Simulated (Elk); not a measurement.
Eu (P-6m2), DFT, PBE, all-electron APW+lo, Dirac cores, scalar-relativistic bands (Elk).

Command: `OMP_NUM_THREADS=2 elk`

```
tasks
  0

xctype
  20

rgkmax
  7.5

gmaxvr
  14.0

lmaxapw
  9

lmaxo
  7

lmaxi
  2

nrmtscf
  1.0

nempty
  16

epspot
  1e-06

epsengy
  1e-06

maxscl
  160

lradstp
  1

swidth
  0.0018375

reducebf
  0.5

spinpol
  .true.

svso
  .true.

sppath
  './'

avec
  7.52696149784 0.00000000000 0.00000000000
  -3.76348074892 6.51853987044 0.00000000000
  0.00000000000 0.00000000000 24.12469223347

atoms
  1
  'Eu.in'
  4
  0.000000000000 0.000000000000 0.749772360000   0.00000 0.00000 -0.50000
  0.333333333333 0.666666666667 0.000000000000   0.00000 0.00000 -0.50000
  0.000000000000 0.000000000000 0.250227640000   0.00000 0.00000 0.50000
  0.666666666667 0.333333333333 0.500000000000   0.00000 0.00000 0.50000

ngridk
  9 9 3

ftdir
  3
  0.000000 0.000000 1.000000
  1.000000 0.000000 0.000000
  0.866025 0.500000 0.000000
```

Task: How does this run end?

Result: The calculation stopped without meeting its thresholds.
```
┌─────────────────────────────────┐
│ Elk code version 11.2.3 started │
└─────────────────────────────────┘

[remarks of the patched build are left out]
┌──────────────────┐
│ Current task : 0 │
└──────────────────┘

Info(findsymcrys): atomic basis shift (lattice) :
   0.000000000       0.000000000      0.2502276400
See GEOMETRY.OUT for new atomic positions

Warning(gndstate): failed to reach self-consistency after 160 loops

[remarks of the patched build are left out]
┌──────────────────┐
│ Elk code stopped │
└──────────────────┘

--- INFO.OUT, end ---
  atom 3                    :   0.6700597993E-02
   atom 4                    :  -0.1809669303E-03
 total in muffin-tins        :   0.5057313950E-02
 total moment                :   0.3466529915E-02

RMS change in Kohn-Sham potential (target) :    5.823837526     (  0.1000000000E-05)
Absolute change in total energy (target)   :    60.23335621     (  0.1000000000E-05)

┌───────────────────┐
│ Loop number : 160 │
└───────────────────┘

Reached self-consistent loops maximum

Energies :
 Fermi                       :    -0.92047989241318E-01
 sum of occupied eigenvalues :     -26792.547646421
 electron kinetic            :      47095.414581380
 core electron kinetic       :      46519.130634599
 Coulomb                     :     -89404.386374655
 Coulomb potential           :     -72514.905754429
 nuclear-nuclear             :     -3440.2882268794
 electron-nuclear            :     -99468.658814245
 Hartree                     :      13504.560666470
 Madelung                    :     -53146.933497440
 xc potential                :     -1373.0564725620
 xc effective B-field        :    -0.11049984121063E-05
 external B-field            :      0.0000000000000
 exchange                    :     -954.22063027888
 correlation                 :     -14.357030615125
 electron entropic           :    -0.17794604287884E-02
 total energy                :     -43277.551233629
 (external B-field energy excluded from total)

Density of states at Fermi energy :    151.1465044
 (states/Hartree/unit cell)

Estimated indirect band gap :   0.2312840297E-02
 from k-point 48 to k-point 3
Estimated direct band gap   :   0.4230483777E-02
 at k-point 48

Charges :
 core                        :    184.0000000
 valence                     :    68.00000000
 interstitial                :    9.520024776
 muffin-tins (core leakage)
  species : 1 (Eu)
   atom 1                    :    68.53426343     (  0.9402336183E-05)
   atom 2                    :    53.74626413     (  0.5374795109E-05)
   atom 3                    :    53.73818907     (  0.6390700172E-05)
   atom 4                    :    66.46125859     (  0.2263502843E-04)
 total in muffin-tins        :    242.4799752
 total calculated charge     :    251.9999426
 total charge                :    252.0000000
 error                       :   0.5738909374E-04

Moments :
 interstitial                :  -0.5556366421E-04
 muffin-tins
  species : 1 (Eu)
   atom 1                    :  -0.2196270004E-04
   atom 2                    :  -0.3251300251E-05
   atom 3                    :   0.3644785665E-03
   atom 4                    :  -0.8521375296E-02
 total in muffin-tins        :  -0.8182110729E-02
 total moment                :  -0.8237674394E-02

┌──────────────────────────────┐
│ Self-consistent loop stopped │
└──────────────────────────────┘

Warning : the occupied levels lie far from the species files' linearisation energy :   0.3613239352

Warning : a run that a magnetic field began ends without a moment :   0.8521375296E-02
 a state with one may lie lower: start from a stronger field (bfieldc or bfcmt of 10)

Wrote STATE.OUT
```

The Elk run behind this (4 atoms in its input) lasted 10 min of wall time on 2 threads of AMD EPYC 9R45 (Zen 5). The host was shared with other jobs, which can slow a run.
